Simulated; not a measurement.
I need a phonon calculation by linear response of AlAs, space group P6_3mc. Use the Python package of the program (0.2.0). Level of theory: LDA, PAW, cutoff 450 eV, 6×6×4 k-points, fixed occupations.

```
CELL_PARAMETERS angstrom
4.00239 0.00000 0.00000
-2.00120 3.46617 0.00000
0.00000 0.00000 6.57780
ATOMIC_POSITIONS crystal
Al 0.33333 0.66667 0.00068
Al 0.66667 0.33333 0.50068
As 0.33333 0.66667 0.37532
As 0.66667 0.33333 0.87532
```

`dfpt_alas.py`:
```python
"""Zone-centre and zone-boundary phonons of AlAs by linear response."""

from pathlib import Path
import warnings

import dft as az
import numpy as np

warnings.simplefilter("ignore", az.DeckWarning)

alas = (
    az.Lattice.of((4.00239, 0.0, 0.0), (-2.0012, 3.46617, 0.0), (0.0, 0.0, 6.5778))
    .atom("Al", (1 / 3, 2 / 3, 0.00068))
    .atom("Al", (2 / 3, 1 / 3, 0.50068))
    .atom("As", (1 / 3, 2 / 3, 0.37532))
    .atom("As", (2 / 3, 1 / 3, 0.87532))
)

calculation = (
    alas.calculation()
    .functional("lda")
    .basis(450)
    .occupations("fixed")
    .kpoints(6, 6, 4)
    .phonons("dfpt", dielectric=True, lo_to_directions=[(0, 0, 1)])
)
outcome = calculation.run(runs_dir="runs")
ph = outcome.phonons

print("Gamma modes (1/cm):", " ".join(f"{w:.1f}" for w in ph.gamma_omega_inv_cm))
print("in meV:", " ".join(f"{w * 0.1239842:.2f}" for w in ph.gamma_omega_inv_cm))
field = outcome.phonons_dielectric
print("eps_inf diagonal:", np.round(np.diag(field.eps_inf), 3))
for site, z in zip(outcome.lattice.sites, field.zstar_e):
    print(f"Born charge {site.symbol:2s}", np.round(np.diag(z), 3) + 0.0)
rows = (Path(outcome.output_folder) / "results" / "optical_modes.tsv").read_text().splitlines()
for line in rows:
    if not line.startswith("#"):
        print("  ".join(f"{float(v):.3f}" for v in line.split()[:8]))
```

Output of `python dfpt_alas.py`:
```text
RunWarning: field response: ε∞ stands inside a basis, on 10×10×6 points; the force constants stand on the 6×6×4 k-mesh, whose period is 8.91 times the interband length at k = (0.0000, 0.0000, [...]
Gamma modes (1/cm): 0.0 0.0 0.0 70.5 70.5 206.2 335.7 335.7 343.9 348.2 348.2 353.6
in meV: 0.00 0.00 0.00 8.74 8.74 25.57 41.62 41.62 42.63 43.17 43.17 43.83
eps_inf diagonal: [9.417 9.417 9.81 ]
Born charge Al [2.098 2.098 2.275]
Born charge Al [2.098 2.098 2.275]
Born charge As [-2.098 -2.098 -2.275]
Born charge As [-2.098 -2.098 -2.275]
0.000  0.000  0.000  70.493  2.000  0.000  0.000  -0.000
0.000  0.000  0.000  206.250  1.000  0.000  0.000  0.000
0.000  0.000  0.000  335.651  2.000  0.000  0.000  0.000
0.000  0.000  0.000  343.857  1.000  12.034  0.000  0.000
0.000  0.000  0.000  348.219  2.000  20.481  0.444  0.000
0.000  0.000  0.000  353.551  1.000  0.000  0.000  -0.000
0.000  0.000  1.000  70.493  2.000  0.000  0.000  -0.000
0.000  0.000  1.000  206.250  1.000  0.000  0.000  -0.000
0.000  0.000  1.000  335.651  2.000  0.000  0.000  0.000
0.000  0.000  1.000  348.219  2.000  20.481  0.444  0.000
0.000  0.000  1.000  353.551  1.000  0.000  0.000  0.000
0.000  0.000  1.000  383.289  1.000  12.034  0.000  0.000
```
(Warnings from the package without file and line, shortened.)

What to keep in mind:
- The cell isn't relaxed first, so the values belong to this volume.
- The mesh doesn't settle the field response to the digits printed.
- This cell is a computed structure, which may not be the phase found in nature.
- The structure is taken as given; imaginary modes can come from an unrelaxed or unstable start.
- The script silences the warnings on its input, which a real study should read.
- Timing: 2.9 min on 1 thread of Intel(R) Xeon(R) Platinum 8259CL CPU @ 2.50GHz (Skylake/Cascade Lake) (shared host), peak memory 0.95 GiB.
